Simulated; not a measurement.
# LuPd under changes of volume

One of the cells (19.913 Å³/atom); the others are scaled copies at fixed shape and fractional positions:

```
Lu Pd
1.0
     3.41500    0.00000    0.00000
     0.00000    3.41500    0.00000
     0.00000    0.00000    3.41500
Lu Pd
1 1
Direct
  0.00000 0.00000 0.00000
  0.50000 0.50000 0.50000
```

| Item | Value |
| --- | --- |
| Program | unnamed code |
| Functional | PBE |
| Potentials or basis | built-in PAW |
| Cutoff | 420 eV (not typed: the program's choice for these potentials) |
| k mesh | 8 × 8 × 8 |
| Occupations | fermi-dirac, width 0.05 eV |
| Spin | no spin polarisation |

```tsv
volume (Å³/atom)	energy over the lowest point (meV/atom)	pressure (GPa)
18.718	56.75	11.2
19.117	32.68	8.2
19.515	15.68	5.5
19.913	5.01	3.1
20.312	0.00	1.0
20.710	0.02	-0.9
21.108	?	?
```

What does the run at 21.108 Å³/atom give?

Energy over the lowest point 4.57 meV/atom; pressure -2.7 GPa.

Worked out: A Birch-Murnaghan fit of order 3 (a polynomial in V^(-2/3)) to the other rows has its minimum at 20.51 Å³/atom with B0 = V·E''(V) = 99 GPa and B' = 4.6. It gives 4.60 meV/atom at 21.108 Å³/atom, against the run's 4.57, and -dE/dV = -2.7 GPa, against -2.7.

Energies are extrapolated to zero smearing.

Run times: 7 timed runs behind this (PBE single point; inputs of 2 atoms) needed 1.1 to 1.9 s of wall time each (median 1.2 s), on 2 threads of Arm Neoverse V2. Launch command: `dft run input.yaml --threads 2 --pin off --max-ram 5120MiB --backend cpu --events-out ev --progress --plain --runs-dir out`. The hosts were shared, so the times are rough. The program was a development build.
